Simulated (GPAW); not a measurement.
# MnSe (F-43m) in GPAW: a series of runs, part 2 of 2

GPAW 26.7.0. The steps go on from the part before.

## Step 3: Equation of state, LDA, collinear spin, ferromagnetic start

run.py

```python
from ase.eos import EquationOfState
from ase.io import Trajectory, read
from ase.units import GPa
from gpaw import GPAW, PW, setup_paths

setup_paths.insert(0, '.')

atoms = read('MnSe.xyz')
atoms.set_initial_magnetic_moments([0.0, 4.0])

traj = Trajectory('eos.traj', 'w')
volumes, energies = [], []
for x in [0.94, 0.96, 0.98, 1.0, 1.02, 1.04, 1.06]:
    a = atoms.copy()
    a.set_cell(atoms.cell * x**(1 / 3), scale_atoms=True)
    calc = GPAW(mode=PW(600),
                xc='LDA',
                kpts={'size': (6, 6, 6), 'gamma': True},
                occupations={'name': 'fermi-dirac', 'width': 0.05},
                nbands=21,
                convergence={'density': 1e-05, 'energy': 1e-05},
                maxiter=150,
                txt=f'eos-{x:.2f}.txt')
    a.calc = calc
    energies.append(a.get_potential_energy(force_consistent=True))
    volumes.append(a.get_volume())
    p = -a.get_stress()[:3].mean() / GPa
    calc.write(f'eos-{x:.2f}.gpw')
    traj.write(a)
    print(f'{x:.2f} {volumes[-1]:10.4f} A^3 {energies[-1]:14.6f} eV {p:9.3f} GPa', flush=True)

v0, e0, B = EquationOfState(volumes, energies, eos='birchmurnaghan').fit()
print(f'V0 = {v0:.4f} A^3, E0 = {e0:.6f} eV, B0 = {B / GPa:.2f} GPa')
```

MnSe.xyz

```xyz
2
Lattice="0.0000000000 2.9100000000 2.9100000000 2.9100000000 0.0000000000 2.9100000000 2.9100000000 2.9100000000 0.0000000000" Properties=species:S:1:pos:R:3 pbc="T T T"
Se     4.3650000000      4.3650000000      4.3650000000
Mn     0.0000000000      0.0000000000      0.0000000000
```

Potentials or basis: PAW data sets generated in the run's folder for this functional, pw.

Started as:

```
$ gpaw-setup -f LDA Mn Se
$ OMP_NUM_THREADS=1 python run.py
```

Results (log left out):

- Equilibrium volume: 22.49 Å³/atom (rough: see the caveat)
- Bulk modulus: 45 GPa (rough)

Energy against volume, from the lowest point:
```
volume (Å³/atom)  energy (meV/atom)
          23.164               0.00
          23.656               5.47
          24.149              12.87
          24.642              22.69
          25.135              34.97
          25.628              49.05
          26.121              64.56
```

Caveat: the fit is doubtful: noisy points or a state that changes with volume; the minimum lies near or beyond the end of the volumes run.

## Step 4: Band structure, PBEint, collinear spin, ferromagnetic start, spin-orbit coupling

run.py

```python
import numpy as np
from ase import Atoms
from ase.dft.bandgap import bandgap
from ase.io import write
from ase.units import GPa
from gpaw import GPAW, PW, setup_paths
from gpaw.spinorbit import soc_eigenstates

setup_paths.insert(0, '.')

atoms = Atoms(['Se', 'Mn'],
              cell=[[0.0, 2.91, 2.91],
                    [2.91, 0.0, 2.91],
                    [2.91, 2.91, 0.0]],
              scaled_positions=[[0.75, 0.75, 0.75],
                                [0.0, 0.0, 0.0]],
              pbc=True)
atoms.set_initial_magnetic_moments([0.0, 4.0])

calc = GPAW(mode=PW(600),
            xc='GGA_X_PBEINT+GGA_C_PBEINT',
            kpts={'size': (6, 6, 6), 'gamma': True},
            occupations={'name': 'fermi-dirac', 'width': 0.05},
            nbands=21,
            convergence={'density': 1e-05, 'energy': 1e-05},
            maxiter=150,
            txt='gpaw.txt')
atoms.calc = calc
energy = atoms.get_potential_energy()
forces = atoms.get_forces()
stress = atoms.get_stress()
calc.write('gs.gpw')
write('result.traj', atoms)
print(f'Energy: {energy:.6f} eV')
print('Forces (eV/A):')
print(forces.round(4))
print('Stress (GPa):', (stress / GPa).round(3))
print('Moments:', calc.get_magnetic_moments().round(3))
print('Fermi level:', round(calc.get_fermi_level(), 4), 'eV')
print(f'Gap: {bandgap(calc)[0]:.4f} eV, direct: {bandgap(calc, direct=True)[0]:.4f} eV')

path = atoms.cell.bandpath('GXWKGLUWLK,UX', npoints=100, eps=1e-4)
bs_calc = calc.fixed_density(kpts=path, symmetry='off', nbands=33,
                             convergence={'bands': 'CBM+6.0', 'eigenstates': 1e-6}, txt='bands.txt')
bs = bs_calc.band_structure()
bs.write('bs.json')
print(f'Gap on the path: {bandgap(bs_calc)[0]:.4f} eV')

soc = soc_eigenstates(bs_calc, theta=90, phi=0)
np.savetxt('soc_bands.dat', soc.eigenvalues(), fmt='%.4f')
mesh = soc_eigenstates('gs.gpw', theta=90, phi=0)
np.savetxt('soc_mesh.dat', mesh.eigenvalues(), fmt='%.4f')
print('Fermi level with spin-orbit coupling:', round(mesh.fermi_level, 4), 'eV')
```

Started as:

```
$ gpaw-setup -f GGA_X_PBEINT+GGA_C_PBEINT Mn Se
$ OMP_NUM_THREADS=1 python run.py
```

Results (log left out):

```
Free energy             : -14.2496 eV
Pressure                : 1.0 GPa
Band gap along the path : none (metal or under the smearing width)
Net moment              : 4.86 μB per cell
Site moments            : Se +0.04; Mn +4.20 μB
```

Levels at the corners of the path, in eV from the Fermi level:
```csv
point,band 19,band 20,band 21,band 22,band 23,band 24
Γ,0.24,0.33,0.42,0.52,0.76,0.77
X,-2.87,-2.22,-2.22,-0.03,0.74,1.11
W,-3.05,-2.72,-1.90,0.00,0.58,1.04
K,-2.88,-2.41,-1.71,0.07,0.79,0.85
Γ,0.24,0.33,0.42,0.52,0.76,0.77
L,-2.93,-0.79,-0.72,0.77,0.85,0.87
U,-2.88,-2.41,-1.71,0.07,0.79,0.85
W,-3.05,-2.72,-1.90,0.00,0.58,1.04
L,-2.93,-0.79,-0.72,0.77,0.85,0.87
K,-2.88,-2.41,-1.71,0.07,0.79,0.85
U,-2.88,-2.41,-1.71,0.07,0.79,0.85
X,-2.87,-2.22,-2.22,-0.03,0.74,1.11
```

Caveat: spin-orbit coupling was added after a scalar SCF, so levels and gaps hold it while energy, forces, pressure and moments don't; this program's spin-orbit splittings come out too wide for heavy elements; a cell with one magnetic atom can't hold antiferromagnetic order, which such compounds often take; semilocal functionals often make such compounds metallic where correlation or magnetic order opens a gap, which also shifts bond lengths.

## Step 5: Overview

| task | level | potentials or basis | spin | U | band path | band points | spin axis theta (degrees) | spin axis phi (degrees) | soc after scf | pressure (GPa) | moment (μB) |
| --- | --- | --- | --- | --- | --- | --- | --- | --- | --- | --- | --- |
| band structure | r2SCAN+U | GPAW PAW data sets (gpaw-data 1.2.1), pw | collinear, ferromagnetic start | Mn d U = 6.2 eV | GXWKGLUWLK,UX | 100 | - | - | - | 8.1 | 5.00 |
| equation of state | LDA | PAW data sets generated in the run's folder for this functional, pw | collinear, ferromagnetic start | - | - | - | - | - | - | - | - |
| band structure | PBEint | PAW data sets generated in the run's folder for this functional, pw | collinear, ferromagnetic start, SOC | - | GXWKGLUWLK,UX | 100 | 90 | 0 | second variation | 1.0 | 4.86 |

Alike in all rows: cell as given; k mesh 6 × 6 × 6; cutoff (eV) 600; smearing fermi-dirac 0.05 eV.

Caveats: a cell with one magnetic atom can't hold antiferromagnetic order, which such compounds often take (some runs); the PAW data sets were made with another functional, which shifts forces and pressure a little (some runs); the fit is doubtful: noisy points or a state that changes with volume (some runs); the minimum lies near or beyond the end of the volumes run (some runs); spin-orbit coupling was added after a scalar SCF, so levels and gaps hold it while energy, forces, pressure and moments don't (some runs); this program's spin-orbit splittings come out too wide for heavy elements (some runs); semilocal functionals often make such compounds metallic where correlation or magnetic order opens a gap, which also shifts bond lengths (some runs).

Total energies depend on the potentials used, so only differences within one code and one set of settings carry meaning.
